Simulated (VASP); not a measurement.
Crystal: YSe.

```
Y Se
1.0
     0.00000    2.85150    2.85150
     2.85150    0.00000    2.85150
     2.85150    2.85150    0.00000
Y Se
1 1
Direct
  0.52384 0.50506 0.47210
  0.01594 0.00623 0.96441
```

The cell isn't the ideal one: atoms moved at random, drawn with an rms of 0.1 Å.

- Program: VASP 6.6.1
- Task: relaxation of cell and atoms
- Functional: RPBE
- Dispersion: D3
- Potentials or basis: VASP PAW PBE potentials, release 64 (Y_sv, Se)
- Cutoff: 600 eV
- Occupations: gaussian, width 0.05 eV
- Spin: no spin polarisation
- Hubbard terms: Y d U = 4 eV, J = 1.0 eV

At the start: pressure 7.1 GPa; volume 23.19 Å³/atom.

How do energy, volume and symmetry change on relaxing?

Over 9 steps the energy falls by 44.5 meV/atom and the volume is 25.13 Å³/atom (+8.4 %); space group Fm-3m (No. 225, to 0.05 Å).

The path:
| step | energy change (eV) | largest force (eV/Å) | pressure (GPa) | volume (Å³) |
| --- | --- | --- | --- | --- |
| 1 | 0.0000 | 0.4222 | 7.10 | 46.37 |
| 2 | -0.0436 | 0.0541 | -3.91 | 53.62 |
| 3 | -0.0864 | 0.1727 | -0.20 | 50.38 |
| 4 | -0.0864 | 0.1763 | -0.02 | 50.29 |
| 5 | -0.0884 | 0.0861 | 0.07 | 50.21 |
| 6 | -0.0889 | 0.0040 | 0.18 | 50.13 |
| 7 | -0.0889 | 0.0091 | 0.21 | 50.13 |
| 8 | -0.0889 | 0.0059 | -0.21 | 50.37 |
| 9 | -0.0890 | 0.0008 | 0.02 | 50.25 |

Final structure:
```yaml
crystal:
  lattice:
    - [-0.00072, 2.92832, 2.92848]
    - [2.92880, -0.00104, 2.92880]
    - [2.92849, 2.92833, -0.00073]
  atoms:
    - { symbol: Y, position: [0.51990, 0.50563, 0.46827] }
    - { symbol: Se, position: [0.01988, 0.00566, 0.96825] }
```

Caveat: the PAW data sets were made with another functional, which shifts forces and pressure a little.

Run time: the RPBE+D3+U cell relaxation behind this (2 atoms in its input) took 15 min (wall time) on one MPI rank of AMD EPYC 9R45 (Zen 5). Launch command: `mpirun -np 1 vasp_std > vasp.out`. The host was shared with other jobs.
